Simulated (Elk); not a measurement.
# MgTe (F-43m), TDDFT spectrum: input and output

Computed with TB-mBJ, all-electron APW+lo in Elk 11.2.3 with local patches, scalar-relativistic; not a measurement.

The structure is one entry of a database and needn't be the stable phase.

The folder already holds the converged ground state and the states on this k mesh.

The species files are Elk's own with the sphere radii set to Mg 2.2, Te 2.6 bohr, and with local orbitals added for empty shells (Mg d).

Launched as:

```sh
OMP_NUM_THREADS=1 elk
```

Input file:

```
tasks
  320

xctype
  100 208 12

rgkmax
  7.5

gmaxvr
  14.0

lmaxapw
  9

lmaxo
  7

lmaxi
  2

nrmtscf
  1.5

lradstp
  4

nempty
  27

epspot
  0.6

epsengy
  1e-07

maxscl
  120

swidth
  0.005

mixtype
  1

beta0
  0.15

lorbcnd
  .true.

nxlo
  3

emaxrf
  1.502

fxctype
  200

gmaxrf
  1.8

sppath
  './'

avec
  0.00000000000 6.10759261228 6.10759261228
  6.10759261228 0.00000000000 6.10759261228
  6.10759261228 6.10759261228 0.00000000000

atoms
  2
  'Mg.in'
  1
  0.000000000000 0.000000000000 0.000000000000   0.000 0.000 0.000
  'Te.in'
  1
  0.250000000000 0.250000000000 0.250000000000   0.000 0.000 0.000

ngridk
  8 8 8

wplot
  150 100 0
  0.007350 1.109830

fxclrc
  0.2 0.0
```

Output:

```
| Elk code version 11.2.3 started |

| Current task : 320 |

Info(tddftlr):
 Dielectric tensor written to EPSILON_TDDFT_ij.OUT
 Inverse written to EPSINV_TDDFT_ij.OUT
 Macroscopic part written to EPSM_TDDFT_ij.OUT
 for components
  i = 1, j = 1

 Faraday angle parameters Δδ and Δβ written to FARADAY.OUT
 MOKE Kerr angle written to KERR_TDDFT.OUT
 Magnetic linear dichroism (MLD) spectrum written to MLD.OUT

 Note that the q-vector is zero and therefore the head of the
 tensor is a 3 × 3 matrix and the wings are 3 × ngrf matrices

| Elk code stopped |
```

The tasks finished; they iterate nothing.

### Optical peaks by TDDFT

Macroscopic optical response of an insulating crystal by linear-response TDDFT with local fields, Lorentzian lines; Cartesian axes as in the input; highest local maxima between 0.6 eV and the top less 1.5 eV.

```json
{
  "Window top": "30 eV",
  "Line width": "0.1361 eV",
  "Further gaussian width": "0.3 eV",
  "Highest loss peak energy x": "13.25 eV",
  "Highest loss peak height x": "2.095",
  "Highest eps2 peak energy x": "5.245 eV",
  "Highest eps2 peak height x": "7.992",
  "Refractive index at 1 eV, x-polarised": "2.042",
  "Refractive index at 2 eV, x-polarised": "2.121"
}
```

Dielectric function by TDDFT:

```
Line width             : 0.1361 eV
Further gaussian width : 0.3 eV
```

```tsv
photon energy (eV)	dielectric real xx	dielectric imag xx
1.4	4.266	0.04
2.6	4.895	0.123
3.8	6.775	1.017
5	6.341	7.37
6.2	0.693	5.726
7.4	-0.818	3.91
8.6	-0.621	2.723
9.8	-0.759	1.556
11	-0.477	0.935
12.2	-0.171	0.671
13.4	0.128	0.447
14.6	0.324	0.45
15.8	0.325	0.357
17	0.465	0.294
18.2	0.479	0.244
19.4	0.558	0.213
20.6	0.588	0.179
21.8	0.606	0.148
23	0.645	0.092
24.2	0.686	0.07
25.4	0.739	0.034
26.6	0.775	0.045
27.8	0.802	0.044
29	0.818	0.032
```

### Optical constants by TDDFT

Normal incidence from vacuum, light polarised along x.

| Item | Value |
| --- | --- |
| Line width | 0.1361 eV |
| Further gaussian width | 0.3 eV |

| photon energy (eV) | refractive index | extinction | reflectivity | loss function | absorption (×10⁵ cm⁻¹) |
| --- | --- | --- | --- | --- | --- |
| 0.8 | 2.035 | 0.005 | 0.1162 | 0.0012 | 0.004 |
| 1.4 | 2.066 | 0.01 | 0.1208 | 0.0022 | 0.014 |
| 2 | 2.121 | 0.016 | 0.129 | 0.0034 | 0.032 |
| 2.6 | 2.213 | 0.028 | 0.1426 | 0.0051 | 0.073 |
| 3.2 | 2.367 | 0.068 | 0.1652 | 0.0102 | 0.219 |
| 3.8 | 2.61 | 0.195 | 0.2012 | 0.0217 | 0.75 |
| 4.4 | 2.873 | 0.572 | 0.2502 | 0.0446 | 2.551 |
| 5 | 2.834 | 1.3 | 0.3084 | 0.078 | 6.59 |
| 5.6 | 2.168 | 1.646 | 0.3196 | 0.13 | 9.343 |
| 6.2 | 1.797 | 1.593 | 0.3062 | 0.1721 | 10.01 |
| 6.8 | 1.55 | 1.574 | 0.3096 | 0.2049 | 10.85 |
| 7.4 | 1.26 | 1.551 | 0.3292 | 0.245 | 11.63 |
| 8 | 1.09 | 1.327 | 0.2886 | 0.3326 | 10.76 |
| 8.6 | 1.042 | 1.307 | 0.2908 | 0.349 | 11.39 |
| 9.2 | 0.836 | 1.273 | 0.33 | 0.3956 | 11.87 |
| 9.8 | 0.697 | 1.116 | 0.3239 | 0.5193 | 11.08 |
| 10.4 | 0.647 | 0.999 | 0.3024 | 0.6445 | 10.53 |
| 11 | 0.535 | 0.874 | 0.3139 | 0.8485 | 9.741 |
| 11.6 | 0.559 | 0.724 | 0.2432 | 1.156 | 8.515 |
| 12.2 | 0.511 | 0.657 | 0.2473 | 1.399 | 8.126 |
| 12.8 | 0.506 | 0.521 | 0.2031 | 1.898 | 6.753 |
| 13.4 | 0.544 | 0.41 | 0.1472 | 2.069 | 5.57 |
| 14 | 0.604 | 0.353 | 0.1042 | 1.779 | 5.005 |
| 14.6 | 0.663 | 0.34 | 0.0796 | 1.464 | 5.029 |
| 15.2 | 0.643 | 0.328 | 0.0837 | 1.552 | 5.059 |
| 15.8 | 0.635 | 0.281 | 0.0769 | 1.532 | 4.499 |
| 16.4 | 0.67 | 0.216 | 0.055 | 1.181 | 3.598 |
| 17 | 0.712 | 0.207 | 0.0422 | 0.9731 | 3.56 |
| 17.6 | 0.712 | 0.212 | 0.043 | 0.9918 | 3.791 |
| 18.2 | 0.713 | 0.171 | 0.0376 | 0.8435 | 3.156 |
| 18.8 | 0.742 | 0.145 | 0.0287 | 0.6576 | 2.756 |
| 19.4 | 0.76 | 0.14 | 0.0248 | 0.5964 | 2.751 |
| 20 | 0.766 | 0.135 | 0.0233 | 0.5655 | 2.737 |
| 20.6 | 0.775 | 0.116 | 0.0202 | 0.4746 | 2.412 |
| 21.2 | 0.782 | 0.108 | 0.0186 | 0.4345 | 2.316 |
| 21.8 | 0.784 | 0.094 | 0.0174 | 0.3802 | 2.086 |
| 22.4 | 0.789 | 0.076 | 0.0157 | 0.3036 | 1.724 |
| 23 | 0.805 | 0.057 | 0.0127 | 0.2174 | 1.336 |
| 23.6 | 0.821 | 0.05 | 0.0104 | 0.1795 | 1.196 |
| 24.2 | 0.829 | 0.042 | 0.0093 | 0.1476 | 1.037 |
| 24.8 | 0.841 | 0.029 | 0.0077 | 0.0985 | 0.738 |
| 25.4 | 0.86 | 0.02 | 0.0058 | 0.0623 | 0.511 |
| 26 | 0.876 | 0.024 | 0.0045 | 0.0725 | 0.644 |
| 26.6 | 0.881 | 0.026 | 0.0042 | 0.0746 | 0.689 |
| 27.2 | 0.889 | 0.022 | 0.0036 | 0.0632 | 0.612 |
| 27.8 | 0.896 | 0.024 | 0.0032 | 0.068 | 0.69 |
| 28.4 | 0.898 | 0.022 | 0.003 | 0.0612 | 0.64 |
| 29 | 0.904 | 0.018 | 0.0026 | 0.0479 | 0.521 |
| 29.6 | 0.911 | 0.017 | 0.0023 | 0.0463 | 0.525 |

Keep in mind: this zinc-blende form is metastable at ambient conditions; this read-out of Elk was held against a second program or published values on a few crystals only; TB-mBJ has no energy functional, levels alone carry meaning; local fields cut at few waves; alpha typed freely, not fitted to the dielectric constant; spectra summed at the mesh points alone.

It took 9.8 min on 1 thread of Arm Neoverse V1, with other jobs on the host, peak memory 0.1 GiB.
